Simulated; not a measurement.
# Hf: the effect of target pressure

Hf:

```
CELL_PARAMETERS angstrom
4.96233 0.00000 0.00000
-2.48116 4.29750 0.00000
0.00000 0.00000 3.08623
ATOMIC_POSITIONS crystal
Hf 0.00000 0.00000 0.00000
Hf 0.33333 0.66667 0.50000
Hf 0.66667 0.33333 0.50000
```

This isn't the form of Hf at room conditions, which is hcp.

Alike in all runs:

```yaml
Program: an electronic-structure code
Task: relaxation of cell and atoms
Functional: PBEsol
Potentials_or_basis: built-in PAW
Cutoff: "420 eV (not typed: the program's choice for these potentials)"
k_mesh: 6 × 6 × 9
Occupations: fermi-dirac, width 0.05 eV
Spin: no spin polarisation
```

Each run relaxes the cell or the atoms first.

| target pressure | relaxed volume (Å³/atom) |
| --- | --- |
| 0 GPa | 21.41 |
| 2 GPa | 21.04 |
| 5 GPa | 20.55 |
| 10 GPa | 19.83 |
| 20 GPa | ? |
| 30 GPa | 17.74 |

Problem. What does the run with target pressure 20 GPa give?

Solution. Relaxed volume 18.66 Å³/atom.

Worked out: In Murnaghan's law V^(-B') rises as a straight line in P. The other rows fit best with B' = 3.4, V0 = 21.41 Å³/atom and B0 = 114 GPa, which gives 18.66 Å³/atom at 20 GPa, against the run's 18.66.

Caveats: the plane-wave basis is chosen anew once the cell has moved, so the energies of steps on either side of that aren't comparable; the PAW data sets come from PBE, with cores solved anew for the run's functional, which leaves a small shift of forces and pressure; the volume moved by over 15 % (some runs).

Timing: 6 timed runs behind this (PBEsol cell relaxation; inputs of 3 atoms) took 17 to 23 s of wall time each (median 19 s), on 2 threads of Intel Xeon Platinum 8259CL (Skylake/Cascade Lake). Launch command: `dft run input.yaml --threads 2 --pin off --max-ram 5632MiB --backend cpu --events-out ev --progress --plain --runs-dir out`. The hosts were shared, and the program was a development build.
